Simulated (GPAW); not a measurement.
# InAs (P6_3mc) in GPAW: band structure with BLYP

Aim: the band structure of InAs with BLYP.

All numbers are computed with GPAW 26.7.0; they aren't measurements. Logs are shortened: lines on timing, memory, paths and dates and some standing lists are left out, and cuts for length are marked. The log counts tension as positive stress, the text compression.

## (1) The crystal as given

It takes space group P6_3mc (No. 186, hexagonal). Conventional cell: a = 4.311 Å, b = 4.311 Å, c = 7.089 Å, α = 90.00°, β = 90.00°, γ = 120.00°. In (site symmetry 3m) is surrounded by 4 As at 2.64 to 2.65 Å. As (site symmetry 3m) has 4 In at 2.64 to 2.65 Å as nearest neighbours.

Measurements of this composition are mostly on another form, of space group No. 216.

## (2) Band structure, BLYP

The input, run.py:

```python
from ase.dft.bandgap import bandgap
from ase.io import read, write
from ase.units import GPa
from gpaw import GPAW, PW, setup_paths

setup_paths.insert(0, '.')

atoms = read('POSCAR')

calc = GPAW(mode=PW(600),
            xc='BLYP',
            kpts={'size': (7, 7, 4), 'gamma': True},
            occupations={'name': 'fermi-dirac', 'width': 0.05},
            nbands=31,
            convergence={'density': 1e-05, 'energy': 1e-05},
            eigensolver='davidson',
            maxiter=150,
            txt='gpaw.txt')
atoms.calc = calc
energy = atoms.get_potential_energy()
forces = atoms.get_forces()
stress = atoms.get_stress()
calc.write('gs.gpw')
write('result.traj', atoms)
print(f'Energy: {energy:.6f} eV')
print('Forces (eV/A):')
print(forces.round(4))
print('Stress (GPa):', (stress / GPa).round(3))
print('Fermi level:', round(calc.get_fermi_level(), 4), 'eV')
print(f'Gap: {bandgap(calc)[0]:.4f} eV, direct: {bandgap(calc, direct=True)[0]:.4f} eV')

path = atoms.cell.bandpath('GMKGALHA,LM,KH', npoints=100, eps=1e-4)
bs_calc = calc.fixed_density(kpts=path, symmetry='off', nbands=52,
                             convergence={'bands': 'CBM+6.0', 'eigenstates': 1e-6}, txt='bands.txt')
bs = bs_calc.band_structure()
bs.write('bs.json')
print(f'Gap on the path: {bandgap(bs_calc)[0]:.4f} eV')
```

The input, POSCAR:

```
InAs
1.0
    4.3113997005      0.0000000000      0.0000000000
   -2.1556998503      3.7337816665      0.0000000000
    0.0000000000      0.0000000000      7.0887855800
In As
2 2
Direct
    0.3333333333      0.6666666667      0.0005881400
    0.6666666667      0.3333333333      0.5005881400
    0.3333333333      0.6666666667      0.3749118600
    0.6666666667      0.3333333333      0.8749118600
```

Potentials or basis: PAW data sets generated in the run's folder for this functional, pw.

Started as:

```
gpaw-setup -f BLYP As In
OMP_NUM_THREADS=1 python run.py
```

gpaw.txt:

```text
__  _  _
 | _ |_)|_||  |
 |__||  | ||/\| - 26.7.0

Input parameters:
  mode=PW(ecut=600.0),
  convergence={'density': 1e-05, 'energy': 1e-05},
  eigensolver=Davidson(niter=2),
  kpts=MonkhorstPack(size=(7, 7, 4), gamma=True),
  maxiter=150,
  nbands=31,
  occupations=Occupations(name='fermi-dirac', width=0.05),
  xc=XC(name='BLYP')

Diagonalizing LCAO Hamiltonian
Converting LCAO to pw mode

            As

        As  In

        In

Atoms  # Å, Bohr magnetons
|   | symbol |         x |        y |        z |    initial magnetic moments |
|---|--------|-----------|----------|----------|-----------------------------|
| 0 |     In | -0.000000 | 2.489188 | 0.004169 | ( 0.0000,  0.0000,  0.0000) |
| 1 |     In |  2.155700 | 1.244594 | 3.548562 | ( 0.0000,  0.0000,  0.0000) |
| 2 |     As | -0.000000 | 2.489188 | 2.657670 | ( 0.0000,  0.0000,  0.0000) |
| 3 |     As |  2.155700 | 1.244594 | 6.202063 | ( 0.0000,  0.0000,  0.0000) |

Unit cell  # Å
| periodic |         x |        y |        z |  lengths |     angles |
|----------|-----------|----------|----------|----------|------------|
|      yes |  4.311400 | 0.000000 | 0.000000 | 4.311400 |  90.000000 |
|      yes | -2.155700 | 3.733782 | 0.000000 | 4.311400 |  90.000000 |
|      yes |  0.000000 | 0.000000 | 7.088786 | 7.088786 | 120.000000 |

Number of symmetries: 6
Symmetry operations  # r_c * U_cc + t_c -> r_c
|   | kind |            matrix            |
|---|------|------------------------------|
| 0 |  σ   |  1, 1, 0,  0,-1, 0,  0, 0, 1 |
| 1 |  E   |  1, 0, 0,  0, 1, 0,  0, 0, 1 |
| 2 |  C3  |  0, 1, 0, -1,-1, 0,  0, 0, 1 |
| 3 |  σ   |  0,-1, 0, -1, 0, 0,  0, 0, 1 |
| 4 |  σ   | -1, 0, 0,  1, 1, 0,  0, 0, 1 |
| 5 |  C3  | -1,-1, 0,  1, 0, 0,  0, 0, 1 |

BZ-sampling:
  Number of BZ points: 196
  Number of IBZ points: 28

  Monkhorst-Pack size: [7, 7, 4]
  Monkhorst-Pack shift: [0.0, 0.0, 0.125]

K-points  # in reciprocal-cell coordinates
|     |                                coordinates |     weight |
|-----|--------------------------------------------|------------|
|   0 | (  0.00000000,   0.00000000,   0.00000000) | 0.00510204 |
|   1 | (  0.00000000,   0.00000000,   0.25000000) | 0.01020408 |
|   2 | (  0.00000000,   0.00000000,   0.50000000) | 0.00510204 |
|   3 | (  0.14285714,   0.00000000,  -0.25000000) | 0.03061224 |
|   4 | (  0.14285714,   0.00000000,   0.00000000) | 0.03061224 |
|   5 | (  0.14285714,   0.00000000,   0.25000000) | 0.03061224 |
|   6 | (  0.14285714,   0.00000000,   0.50000000) | 0.03061224 |
|   7 | (  0.28571429,  -0.14285714,   0.00000000) | 0.03061224 |
|   8 | (  0.28571429,  -0.14285714,   0.25000000) | 0.06122449 |
|   9 | (  0.28571429,  -0.14285714,   0.50000000) | 0.03061224 |
| ... |                                            |            |
|  27 | (  0.42857143,   0.42857143,   0.50000000) | 0.03061224 |

Plane wave coefficients: 3841
Cutoff: 600.0 eV

Spin-components: 1 (collinear spins)
Bands:           31
Projectors:      22
Spin-degeneracy: 2
Datatype:        complex128

Parallelization:
  kpt:    1
  domain: 1
  band:   1

Density:
  Valence electrons: 36.0
  Components: 1
  Grid points: [25 25 42]
  Charge: 0.0  # |e|

Potential:
  Grid points: [25 25 42]

species:
  In:
    name:    Indium
    Z:       49.0
    valence: 13
    core:    36
    charge:  0.0  # [|e|]
    compensation charges:
      type: gauss
      rc: 0.36  # [Å]
      lmax: 2
    cutoffs:
      filter: 2.09  # [Å]
      core: 2.48  # [Å]
    projectors
    | kind |    occ | energy [eV] | rcut [Å] |
    |------|--------|-------------|----------|
    |   5s |  2.000 |      -8.153 |    1.185 |
    |   5p |  1.000 |      -2.464 |    1.244 |
    |   4d | 10.000 |     -18.419 |    1.148 |
    |    s |        |      19.059 |    1.185 |
    |    p |        |      24.748 |    1.244 |
    |    d |        |       8.793 |    1.148 |

    Using partial waves for In as LCAO basis

  As:
    name:    Arsenic
    Z:       33.0
    valence: 5
    core:    28
    charge:  0.0  # [|e|]
    compensation charges:
      type: gauss
      rc: 0.33  # [Å]
      lmax: 2
    cutoffs:
      filter: 1.87  # [Å]
      core: 2.96  # [Å]
    projectors
    | kind |    occ | energy [eV] | rcut [Å] |
    |------|--------|-------------|----------|
    |   4s |  2.000 |     -14.406 |    1.058 |
    |   4p |  3.000 |      -5.067 |    1.058 |
    |    s |        |      12.806 |    1.058 |
    |    p |        |      22.145 |    1.058 |
    |    d |        |       0.000 |    1.058 |

    Using partial waves for As as LCAO basis

Reference energy: -443012.740577  # eV

eigensolver:
  Davidson
  Converge bands: occupied
  niter=2

density mixing:
  MSR1-Mixer
  Pratt-step length: 0.05
  Maximum mixing coefficient: 0.75
  Old densities: 10
  SVD Regularization: 0.005
  Good broyden scale: 1.0
  Trust region scale: 1.0
  Backstep threshold: 4.0
  History deletion threshold: 6.0
  Fourier metric: weight=20.0, sigma=0.015

occupation numbers:
  Fermi-Dirac:
    width: 0.0500  # eV

poisson solver:
  ecut: 4800.0  # eV

xc functional:
  name: BLYP with 2 nearest neighbor stencil

convergence criteria:
[... 6 lines left out ...]
|iter     | |      energy | eigst |  dens |
|---------|-|-------------|-------|-------|
|iter:   1| |  -13.743302 | -0.29 |       |
|iter:   2| |  -13.638392 | -1.96 | -1.15 |
|iter:   3| |  -13.221632 | -1.76 | -1.18 |
|iter:   4| |  -13.220999 | -3.28 | -1.83 |
|iter:   5| |  -13.221454 | -3.93 | -2.24 |
|iter:   6| |  -13.221557 | -4.63 | -3.03 |
|iter:   7| |  -13.221573c| -5.42 | -3.59 |
|iter:   8| |  -13.221573c| -6.11 | -4.16 |
|iter:   9| |  -13.221573c| -6.83 | -4.55 |
|iter:  10| |  -13.221574c| -7.49c| -5.02c|

Converged in 10 steps
Energy contributions relative to reference atoms: (reference = -443012.740577)

Energy contributions:
  Kinetic:          58.238280
  Coulomb:         -53.569593
  Zero:              0.223347
  External:          0.000000
  Xc:              -18.113006
  Entropy:          -0.001203
  Spinorbit:         0.000000
  ----------------------------
  Free energy:     -13.222175
  Extrapolated:    -13.221574

dipole moment: (0.000007, -0.000017, -20.301891)  # |e|*Ang

Fermi level: 5.001
Eigenvalues  # (at kpt = [0.000, 0.000, 0.000])
| band index |      eig [eV] | occ [0-2] |
|------------|---------------|-----------|
|          0 |        -9.466 |     2.000 |
|        ... |               |           |
|         11 |        -5.428 |     2.000 |
|         12 |        -0.683 |     2.000 |
|         13 |         3.978 |     2.000 |
|         14 |         3.978 |     2.000 |
|         15 |         4.494 |     2.000 |
|         16 |         4.879 |     1.839 |
[... 8 lines left out ...]
|         25 |        12.321 |     0.000 |
|         26 |        12.583 |     0.000 |
|        ... |               |           |
|         30 |        14.548 |     0.000 |

No gap
No difference between direct/indirect transitions

Forces  # eV/Ang
|        x |       y |        z |
|----------|---------|----------|
| -0.00000 | 0.00000 |  0.01695 |  # In   0
|  0.00000 | 0.00000 |  0.01671 |  # In   1
| -0.00000 | 0.00000 | -0.01695 |  # As   2
| -0.00000 | 0.00000 | -0.01679 |  # As   3

Stress tensor  # eV/Ang^3
|         x |         y |         z |
|-----------|-----------|-----------|
| -0.029395 | -0.000000 | -0.000000 |
| -0.000000 | -0.029395 |  0.000000 |
| -0.000000 |  0.000000 | -0.029736 |

# Writing to gs.gpw (mode='')
```

Wall time 3.3 min (1 thread of Arm Neoverse V2, shared host); peak memory 0.68 GiB.

Results:

| Quantity | Value |
| --- | --- |
| Free energy | -13.2222 eV |
| Pressure | 4.7 GPa |
| Largest force | 0.017 eV/Å |
| Band gap along the path | none (metal or under the smearing width) |

Forces on the atoms (eV/Å):
```
In   0.000  0.000  0.017
In   0.000  0.000  0.017
As   0.000  0.000 -0.017
As   0.000  0.000 -0.017
```

Levels at the corners of the path, in eV from the Fermi level:
| point | band 15 | band 16 | band 17 | band 18 | band 19 | band 20 | band 21 | band 22 |
| --- | --- | --- | --- | --- | --- | --- | --- | --- |
| Γ | -1.02 | -0.51 | -0.12 | -0.02 | -0.02 | 0.62 | 3.71 | 3.71 |
| M | -3.34 | -2.25 | -1.87 | -1.01 | 1.66 | 1.96 | 3.67 | 4.64 |
| K | -3.66 | -2.45 | -2.45 | -2.23 | 2.68 | 3.89 | 3.89 | 5.79 |
| Γ | -1.02 | -0.51 | -0.12 | -0.02 | -0.02 | 0.62 | 3.71 | 3.71 |
| A | -0.58 | -0.58 | -0.58 | -0.58 | 1.13 | 1.13 | 4.37 | 4.37 |
| L | -1.82 | -1.82 | -1.72 | -1.72 | 1.37 | 1.37 | 3.21 | 3.21 |
| H | -3.07 | -3.07 | -1.45 | -1.45 | 2.08 | 2.08 | 4.67 | 4.67 |
| A | -0.58 | -0.58 | -0.58 | -0.58 | 1.13 | 1.13 | 4.37 | 4.37 |
| L | -1.82 | -1.82 | -1.72 | -1.72 | 1.37 | 1.37 | 3.21 | 3.21 |
| M | -3.34 | -2.25 | -1.87 | -1.01 | 1.66 | 1.96 | 3.67 | 4.64 |
| K | -3.66 | -2.45 | -2.45 | -2.23 | 2.68 | 3.89 | 3.89 | 5.79 |
| H | -3.07 | -3.07 | -1.45 | -1.45 | 2.08 | 2.08 | 4.67 | 4.67 |

Caveat: spin-orbit coupling is left out, which moves the levels of the heavy elements; this crystal is a semiconductor, whose small gap the functional closes, so the metal is an error of the method.
